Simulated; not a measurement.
Runs of the program on Ga2AsP. Symmetry: R3m, No. 160, trigonal system. Conventional cell: a = 3.930 Å, b = 3.930 Å, c = 19.252 Å, α = 90.00°, β = 90.00°, γ = 120.00°. As (site symmetry 3m) is surrounded by 4 Ga at 2.42 to 2.45 Å. Ga (site symmetry 3m) is surrounded by 1 P at 2.36 Å and 3 As at 2.42 Å. Ga (site symmetry 3m) has 3 P at 2.39 Å and 1 As at 2.45 Å as nearest neighbours. P (site symmetry 3m) has 4 Ga at 2.36 to 2.39 Å as nearest neighbours. The cell comes from a database or a generator and needn't be the stable form of this composition.

```tsv
level	gap on the mesh (eV)	pressure (GPa)	relaxed volume (Å³/atom)	largest force (eV/Å)
PBEsol+D3(BJ)-ATM	1.10	0.0	20.82	0.01
PBEsol+D3(BJ)	(a)	0.0	(b)	0.01
PBEsol	0.96	0.0	21.34	-
PBEsol+D4	1.09	0.0	20.88	0.01
```

Alike in all rows: task relaxation of cell and atoms; potentials or basis built-in PAW; no spin polarisation; cell relaxed; k mesh 8 × 8 × 8; cutoff (eV) 420; smearing fermi-dirac 0.05 eV.

Task: Estimate the missing entries.

Result: (a) 1.12; (b) 20.75.

Caveats: the plane-wave basis is chosen anew once the cell has moved, so the energies of steps on either side of that aren't comparable; the PAW data sets come from PBE, with cores solved anew for the run's functional, which leaves a small shift of forces and pressure.

A k mesh can miss the band edges, and the runs leave out spin-orbit coupling on As, Ga.

Time and hardware: 4 timed runs behind this (inputs of 4 atoms) took 35 to 39 s of wall time each, on 2 threads of Arm Neoverse V1. For example: PBEsol cell relaxation, 35 s; PBEsol+D3(BJ) cell relaxation, 38 s; PBEsol+D4 cell relaxation, 39 s. The times give a sense of scale, and aren't a controlled comparison. The hosts were shared, so the times are rough. The program was a development build.
